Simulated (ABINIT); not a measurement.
# ZnSe (Stilleite) (F-43m) in ABINIT: settings compared, part 2 of 2

ABINIT 10.8.3 (patched build).

**3. Single point, PBE-EpsX**

File run.abi:

```
pp_dirpath "./"
pseudos "Se_ONCV_PBE-1.2.upf, Zn_ONCV_PBE-1.2.upf"

acell 4.0075983931 4.0075983931 4.0075983931 Angstrom
rprim
     0.0000000000     0.7071067812     0.7071067812
     0.7071067812     0.0000000000     0.7071067812
     0.7071067812     0.7071067812     0.0000000000
ntypat 2
znucl 34 30
natom 2
typat 1 2
xred
     0.7500000000     0.7500000000     0.7500000000
     0.0000000000     0.0000000000     0.0000000000

ecut 35.0

kptopt 1
ngkpt 3 3 3
nshiftk 1
shiftk 0.0 0.0 0.0

ixc 41
hyb_mixing 0.136

nband 15
occopt 1

nstep 60
diemac 6.0
toldfe 1.0e-7

iomode 3
prtwf 0
prtden 0
prteig 0
prtebands 0
enunit 2
prtvol 2
```

Potentials or basis: SG15 NC PBE v1.2.

Launch:

```
$ mpirun --bind-to none -np 4 abinit run.abi > log 2>&1
```

run.abo:

```text
.Version 10.8.3 of ABINIT
 Symmetries : space group F-4 3 m (#216); Bravais cF (face-center cubic)
================================================================================
 Values of the parameters that define the memory need of the present run
     intxc =       0    ionmov =       0      iscf =       7    lmnmax =       6
     lnmax =       6     mgfft =      45  mpssoang =       3    mqgrid =    3001
     natom =       2  nloc_mem =       1    nspden =       1   nspinor =       1
    nsppol =       1      nsym =      24    n1xccc =       0    ntypat =       2
    occopt =       1   xclevel =       2
       mpw =        3071          nfft =       91125          nkpt =           4
================================================================================
================================================================================

--------------------------------------------------------------------------------
------------- Echo of variables that govern the present computation ------------
--------------------------------------------------------------------------------
 -outvars: echo values of preprocessed input variables --------
            acell      7.5732633856E+00  7.5732633856E+00  7.5732633856E+00 Bohr
              amu      7.89600000E+01  6.53900000E+01
           diemac      6.00000000E+00
             ecut      3.50000000E+01 Hartree
           enunit           2
   hyb_mixing          1.3600000000E-01
              ixc          41
         kptrlatt        3    0    0      0    3    0      0    0    3
          kptrlen      2.27197902E+01
            natom           2
            nband          15
          nbandhf          13
            ngfft          45      45      45
             nkpt           4
           nkpthf          27
            nstep          60
             nsym          24
           ntypat           2
           prtden           0
        prtebands           0
           prteig           0
           prtvol           2
            prtwf           0
            rprim      0.0000000000E+00  7.0710678120E-01  7.0710678120E-01
                       7.0710678120E-01  0.0000000000E+00  7.0710678120E-01
                       7.0710678120E-01  7.0710678120E-01  0.0000000000E+00
          spgroup         216
           toldfe      1.00000000E-07 Hartree
            typat      1  2
          usefock           1
           xangst      4.2507000001E+00  4.2507000001E+00  4.2507000001E+00
                       0.0000000000E+00  0.0000000000E+00  0.0000000000E+00
            xcart      8.0326588436E+00  8.0326588436E+00  8.0326588436E+00
                       0.0000000000E+00  0.0000000000E+00  0.0000000000E+00
             xred      7.5000000000E-01  7.5000000000E-01  7.5000000000E-01
                       0.0000000000E+00  0.0000000000E+00  0.0000000000E+00
            znucl       34.00000   30.00000

================================================================================

 chkinp: Checking input parameters for consistency.

================================================================================
== DATASET  1 ==================================================================

--- !DatasetInfo
iteration_state: {dtset: 1, }
dimensions: {natom: 2, nkpt: 4, mband: 15, nsppol: 1, nspinor: 1, nspden: 1, mpw: 3071, }
cutoff_energies: {ecut:  35.0, pawecutdg:  -1.0, }
electrons: {nelect:   2.60000000E+01, charge:   0.00000000E+00, occopt:   1.00000000E+00, tsmear:   1.00000000E-02, }
[... 112 lines left out ...]
 reduced coordinates (array xred) for    2 atoms
       0.750000000000      0.750000000000      0.750000000000
       0.000000000000      0.000000000000      0.000000000000
 rms dE/dt=  1.9040E-28; max dE/dt=  2.6926E-28; dE/dt below (all hartree)
    1       0.000000000000      0.000000000000      0.000000000000
    2      -0.000000000000     -0.000000000000      0.000000000000

 cartesian coordinates (angstrom) at end:
    1      4.25070000013085     4.25070000013085     4.25070000013085
    2      0.00000000000000     0.00000000000000     0.00000000000000

 cartesian forces (hartree/bohr) at end:
    1      0.00000000000000     0.00000000000000    -0.00000000000000
    2     -0.00000000000000    -0.00000000000000     0.00000000000000
 frms,max,avg= 2.4070593E-29 3.7711372E-29   0.000E+00  0.000E+00  0.000E+00 h/b

 cartesian forces (eV/Angstrom) at end:
    1      0.00000000000000     0.00000000000000    -0.00000000000000
    2     -0.00000000000000    -0.00000000000000     0.00000000000000
 frms,max,avg= 1.2377597E-27 1.9391967E-27   0.000E+00  0.000E+00  0.000E+00 e/A
 length scales=  7.573263385587  7.573263385587  7.573263385587 bohr
              =  4.007598393100  4.007598393100  4.007598393100 angstroms
 Fermi (or HOMO) energy (hartree) =   0.10648   Average Vxc (hartree)=  -0.30200
 Eigenvalues (hartree) for nkpt=   4  k points:
 kpt#   1, nband= 15, wtk=  0.03704, kpt=  0.0000  0.0000  0.0000 (reduced coord)
  -4.62799   -2.90741   -2.90741   -2.90741   -0.40234   -0.16874   -0.16874   -0.16874
  -0.15626   -0.15626    0.10648    0.10648    0.10648    0.18833    0.35522
 kpt#   2, nband= 15, wtk=  0.29630, kpt=  0.3333  0.0000  0.0000 (reduced coord)
  -4.62799   -2.90742   -2.90742   -2.90742   -0.38069   -0.16625   -0.16625   -0.16085
  -0.15604   -0.15604   -0.05036    0.08066    0.08066    0.23941    0.38034
 kpt#   3, nband= 15, wtk=  0.22222, kpt=  0.3333  0.3333  0.0000 (reduced coord)
  -4.62799   -2.90742   -2.90742   -2.90742   -0.37340   -0.16641   -0.16260   -0.16260
  -0.15560   -0.15501   -0.03982    0.04009    0.04009    0.26383    0.28458
 kpt#   4, nband= 15, wtk=  0.44444, kpt= -0.3333  0.3333  0.0000 (reduced coord)
  -4.62799   -2.90742   -2.90742   -2.90741   -0.36432   -0.16477   -0.16248   -0.15773
  -0.15599   -0.14636   -0.07252   -0.01410    0.04855    0.28088    0.37717
 Fermi (or HOMO) energy (eV) =   2.89753   Average Vxc (eV)=  -8.21787
 Eigenvalues (   eV  ) for nkpt=   4  k points:
 kpt#   1, nband= 15, wtk=  0.03704, kpt=  0.0000  0.0000  0.0000 (reduced coord)
-125.93413  -79.11475  -79.11475  -79.11475  -10.94818   -4.59156   -4.59156   -4.59156
  -4.25203   -4.25203    2.89753    2.89753    2.89753    5.12475    9.66611
 kpt#   2, nband= 15, wtk=  0.29630, kpt=  0.3333  0.0000  0.0000 (reduced coord)
-125.93401  -79.11502  -79.11492  -79.11492  -10.35908   -4.52379   -4.52379   -4.37692
  -4.24615   -4.24615   -1.37043    2.19497    2.19497    6.51465   10.34965
 kpt#   3, nband= 15, wtk=  0.22222, kpt=  0.3333  0.3333  0.0000 (reduced coord)
-125.93399  -79.11503  -79.11503  -79.11499  -10.16082   -4.52818   -4.42457   -4.42457
  -4.23417   -4.21809   -1.08360    1.09101    1.09101    7.17910    7.74387
 kpt#   4, nband= 15, wtk=  0.44444, kpt= -0.3333  0.3333  0.0000 (reduced coord)
-125.93405  -79.11501  -79.11482  -79.11459   -9.91355   -4.48368   -4.42142   -4.29211
  -4.24476   -3.98258   -1.97334   -0.38375    1.32103    7.64307   10.26336
 Total charge density [el/Bohr^3]
)     Maximum=    3.7442E+00  at reduced coord.    0.9556    0.9778    0.9778
)Next maximum=    3.7442E+00  at reduced coord.    0.0889    0.9778    0.9778
)     Minimum=    1.1758E-03  at reduced coord.    0.7556    0.7556    0.7333
)Next minimum=    1.1758E-03  at reduced coord.    0.7556    0.7333    0.7556
   Integrated=    2.6000E+01

--- !EnergyTerms
iteration_state     : {dtset: 1, }
comment             : Components of total free energy in Hartree
kinetic             :  8.84779413362432E+01
hartree             :  8.98729239473937E+01
xc                  : -1.77427218129536E+01
Ewald energy        : -1.02307243767790E+02
psp_core            :  3.49024130842629E+00
local_psp           : -2.04431363396022E+02
non_local_psp+x     : -6.70292813520157E+01
total_energy        : -2.09669503736718E+02
...

--- !EnergyTermsDC
iteration_state     : {dtset: 1, }
comment             : '"Double-counting" decomposition of free energy'
band_energy         : -2.89665019852966E+01
Ewald energy        : -1.02307243767790E+02
psp_core            :  3.49024130842629E+00
xc_dc               : -8.18861639526476E+01
total_energy_dc     : -2.09669668397308E+02
...

 Cartesian components of stress tensor (hartree/bohr^3)
  sigma(1 1)= -9.34240706E-05  sigma(3 2)=  0.00000000E+00
  sigma(2 2)= -9.34240706E-05  sigma(3 1)=  0.00000000E+00
  sigma(3 3)= -9.34240706E-05  sigma(2 1)=  0.00000000E+00

-Cartesian components of stress tensor (GPa)         [Pressure=  2.7486E+00 GPa]
- sigma(1 1)= -2.74863105E+00  sigma(3 2)=  0.00000000E+00
- sigma(2 2)= -2.74863105E+00  sigma(3 1)=  0.00000000E+00
- sigma(3 3)= -2.74863105E+00  sigma(2 1)=  0.00000000E+00

== END DATASET(S) ==============================================================
================================================================================

 -outvars: echo values of variables after computation  --------
            acell      7.5732633856E+00  7.5732633856E+00  7.5732633856E+00 Bohr
           etotal     -2.0966950374E+02
            fcart      1.2570457408E-29  1.2570457408E-29 -3.7711372224E-29
                      -1.2570457408E-29 -1.2570457408E-29  3.7711372224E-29
            rprim      0.0000000000E+00  7.0710678120E-01  7.0710678120E-01
                       7.0710678120E-01  0.0000000000E+00  7.0710678120E-01
                       7.0710678120E-01  7.0710678120E-01  0.0000000000E+00
           strten     -9.3424070625E-05 -9.3424070625E-05 -9.3424070625E-05
                       0.0000000000E+00  0.0000000000E+00  0.0000000000E+00
           xangst      4.2507000001E+00  4.2507000001E+00  4.2507000001E+00
                       0.0000000000E+00  0.0000000000E+00  0.0000000000E+00
             xred      7.5000000000E-01  7.5000000000E-01  7.5000000000E-01
                       0.0000000000E+00  0.0000000000E+00  0.0000000000E+00
 Calculation completed.
```

Results:

```
Free energy                                           : -5705.3979 eV
Pressure                                              : 2.7 GPa
Band gap on the k mesh                                : 2.23 eV, direct
Valence electrons inside the program's atomic spheres : Se 3.30; Zn 18.12
```

Caveat: the k mesh is coarse (spacing up to 0.64 Å⁻¹), so the values aren't converged, least of all with exact exchange; exact exchange is summed on a coarse mesh, which widens gaps by tenths of an eV; the potentials were made for another functional, which shifts forces and pressure.

**4. Equation of state, rPW86PBE**

File run.abi:

```
# Datasets: one volume each
ndtset 7
getwfk -1
scalecart1 3*0.9795861087
scalecart2 3*0.9864848297
scalecart3 3*0.9932883884
scalecart4 3*1.0000000000
scalecart5 3*1.0066227096
scalecart6 3*1.0131594038
scalecart7 3*1.0196128224

# Pseudopotentials
pp_dirpath "./"
pseudos "Se.upf, Zn.upf"

# Structure
acell 4.0075983931 4.0075983931 4.0075983931 Angstrom
rprim
     0.0000000000     0.7071067812     0.7071067812
     0.7071067812     0.0000000000     0.7071067812
     0.7071067812     0.7071067812     0.0000000000
ntypat 2
znucl 34 30
natom 2
typat 1 2
xred
     0.7500000000     0.7500000000     0.7500000000
     0.0000000000     0.0000000000     0.0000000000

# Plane-wave basis
ecut 43.0

# k points
kptopt 1
ngkpt 8 8 8
nshiftk 1
shiftk 0.0 0.0 0.0

# Exchange and correlation
ixc -144130

# Bands and occupations
nband 22
occopt 3
tsmear 0.05 eV

# SCF cycle
nstep 100
tolvrs 1.0e-10

# Output
iomode 3
prtwf 1
prtden 0
prteig 0
prtebands 0
enunit 1
```

Potentials or basis: PseudoDojo NC SR PBE v0.4.1 standard.

Launch:

```
$ abinit run.abi > log 2>&1
```

run.abo:

```text
.Version 10.8.3 of ABINIT
 DATASET    1 : space group F-4 3 m (#216); Bravais cF (face-center cubic)
================================================================================
 Values of the parameters that define the memory need for DATASET  1.
     intxc =       0    ionmov =       0      iscf =       7    lmnmax =       6
     lnmax =       6     mgfft =      45  mpssoang =       3    mqgrid =    3001
     natom =       2  nloc_mem =       1    nspden =       1   nspinor =       1
    nsppol =       1      nsym =      24    n1xccc =    2501    ntypat =       2
    occopt =       3   xclevel =       2
       mpw =        3924          nfft =       91125          nkpt =          29
================================================================================
================================================================================
[... 61 lines left out ...]
 DATASET    7 : space group F-4 3 m (#216); Bravais cF (face-center cubic)
================================================================================
 Values of the parameters that define the memory need for DATASET  7.
     intxc =       0    ionmov =       0      iscf =       7    lmnmax =       6
     lnmax =       6     mgfft =      48  mpssoang =       3    mqgrid =    3001
     natom =       2  nloc_mem =       1    nspden =       1   nspinor =       1
    nsppol =       1      nsym =      24    n1xccc =    2501    ntypat =       2
    occopt =       3   xclevel =       2
       mpw =        4405          nfft =      110592          nkpt =          29
================================================================================
================================================================================
[... 1164 lines left out ...]
           etotal2    -3.3067642599E+02
           etotal3    -3.3067782400E+02
           etotal4    -3.3067889107E+02
           etotal5    -3.3067965920E+02
           etotal6    -3.3068015885E+02
           etotal7    -3.3068041610E+02
            fcart1    -0.0000000000E+00 -0.0000000000E+00 -0.0000000000E+00
                      -0.0000000000E+00 -0.0000000000E+00 -0.0000000000E+00
            fcart2     3.5679495197E-28  3.5679495197E-28 -1.0703848559E-27
                      -3.5679495197E-28 -3.5679495197E-28  1.0703848559E-27
            fcart3     4.0497265624E-28  4.0497265624E-28 -1.2149179687E-27
                      -4.0497265624E-28 -4.0497265624E-28  1.2149179687E-27
            fcart4     8.0450927412E-28  8.0450927412E-28 -2.4135278224E-27
                      -8.0450927412E-28 -8.0450927412E-28  2.4135278224E-27
            fcart5    -7.9921629668E-28 -7.9921629668E-28  2.3976488900E-27
                       7.9921629668E-28  7.9921629668E-28 -2.3976488900E-27
[... 38 lines left out ...]
                       0.0000000000E+00  0.0000000000E+00  0.0000000000E+00
           xangst1     4.1639266724E+00  4.1639266724E+00  4.1639266724E+00
                       0.0000000000E+00  0.0000000000E+00  0.0000000000E+00
           xangst2     4.1932510657E+00  4.1932510657E+00  4.1932510657E+00
                       0.0000000000E+00  0.0000000000E+00  0.0000000000E+00
           xangst3     4.2221709527E+00  4.2221709527E+00  4.2221709527E+00
                       0.0000000000E+00  0.0000000000E+00  0.0000000000E+00
           xangst4     4.2507000001E+00  4.2507000001E+00  4.2507000001E+00
                       0.0000000000E+00  0.0000000000E+00  0.0000000000E+00
           xangst5     4.2788511518E+00  4.2788511518E+00  4.2788511518E+00
                       0.0000000000E+00  0.0000000000E+00  0.0000000000E+00
           xangst6     4.3066366779E+00  4.3066366779E+00  4.3066366779E+00
                       0.0000000000E+00  0.0000000000E+00  0.0000000000E+00
           xangst7     4.3340682243E+00  4.3340682243E+00  4.3340682243E+00
                       0.0000000000E+00  0.0000000000E+00  0.0000000000E+00
             xred      7.5000000000E-01  7.5000000000E-01  7.5000000000E-01
                       0.0000000000E+00  0.0000000000E+00  0.0000000000E+00
 Calculation completed.
```

Results:

```
Equilibrium volume : 24.43 Å³/atom (rough: see the caveat)
Bulk modulus       : 52 GPa (rough)
```

Energy against volume, from the lowest point:
```csv
volume (Å³/atom),energy (meV/atom)
21.391,78.33
21.846,54.29
22.301,35.27
22.757,20.75
23.212,10.30
23.667,3.50
24.122,0.00
```

Caveat: pressures at fixed basis lie under the slope of the energies; the minimum lies near or beyond the end of the volumes run; the potentials were made for another functional, which shifts forces and pressure.

**5. Equation of state, PBEsol**

Changes to run.abi since step 4:

```diff
@@ -16,7 +16,7 @@
 # Structure
-acell 4.0075983931 4.0075983931 4.0075983931 Angstrom
+acell 3*1.0
 rprim
-     0.0000000000     0.7071067812     0.7071067812
-     0.7071067812     0.0000000000     0.7071067812
-     0.7071067812     0.7071067812     0.0000000000
+     0.0000000000     5.3551058920     5.3551058920
+     5.3551058920     0.0000000000     5.3551058920
+     5.3551058920     5.3551058920     0.0000000000
 ntypat 2
@@ -39,3 +39,3 @@
 # Exchange and correlation
-ixc -144130
+ixc -116133
 
@@ -56,2 +56 @@
 prtebands 0
-enunit 1
```

Potentials or basis: PseudoDojo NC SR PBEsol v0.4.1 standard.

Launch:

```
$ abinit run.abi > log 2>&1
```

Results (log left out):

| Property | Result |
| --- | --- |
| Equilibrium volume | 22.33 Å³/atom |
| Bulk modulus | 65 GPa |
| Pressure derivative of the bulk modulus | 4.5 |

Energy against volume, from the lowest point:
| volume (Å³/atom) | energy (meV/atom) |
| --- | --- |
| 21.391 | 8.77 |
| 21.846 | 2.25 |
| 22.301 | 0.00 |
| 22.757 | 1.55 |
| 23.212 | 6.51 |
| 23.667 | 14.51 |
| 24.122 | 25.21 |

Caveat: pressures at fixed basis lie under the slope of the energies.

**6. Overview**

| task | level | potentials or basis | k mesh | cutoff (eV) | smearing | stop of the response cycle (tolvrs) | acoustic sum rule (asr) | most SCF steps | dielectric constant that sets the share | mesh quality | pressure (GPa) |
| --- | --- | --- | --- | --- | --- | --- | --- | --- | --- | --- | --- |
| dielectric tensor | PBE | PseudoDojo NC SR PBE v0.4.1 standard | 4 × 4 × 4, with 4 shifts | 1088 | fixed | 1e-08 | 1 | - | - | not flagged | 1.9 |
| single point | PBE-EpsX | SG15 NC PBE v1.2 | 3 × 3 × 3 | 952 | fixed | - | - | 60 | 7.3528 | coarse | 2.7 |
| equation of state | rPW86PBE | PseudoDojo NC SR PBE v0.4.1 standard | 8 × 8 × 8 | 1170 | fermi-dirac 0.05 eV | - | - | - | - | not flagged | - |
| equation of state | PBEsol | PseudoDojo NC SR PBEsol v0.4.1 standard | 8 × 8 × 8 | 1170 | fermi-dirac 0.05 eV | - | - | - | - | not flagged | - |

Alike in all rows: no spin polarisation; cell as given.

Caveats: some runs use coarse meshes; the potentials were made for another functional, which shifts forces and pressure (some runs); pressures at fixed basis lie under the slope of the energies (some runs); exact exchange is summed on a coarse mesh, which widens gaps by tenths of an eV (some runs); the minimum lies near or beyond the end of the volumes run (some runs).

Absolute energies hang on the potentials; compare differences alone.

**7. Against experiment**

Step 2. Measured high-frequency dielectric constant of ZnSe: 5.9 (a printed reference work, textbook). This calculation gives 7.35 (+24.6 %).
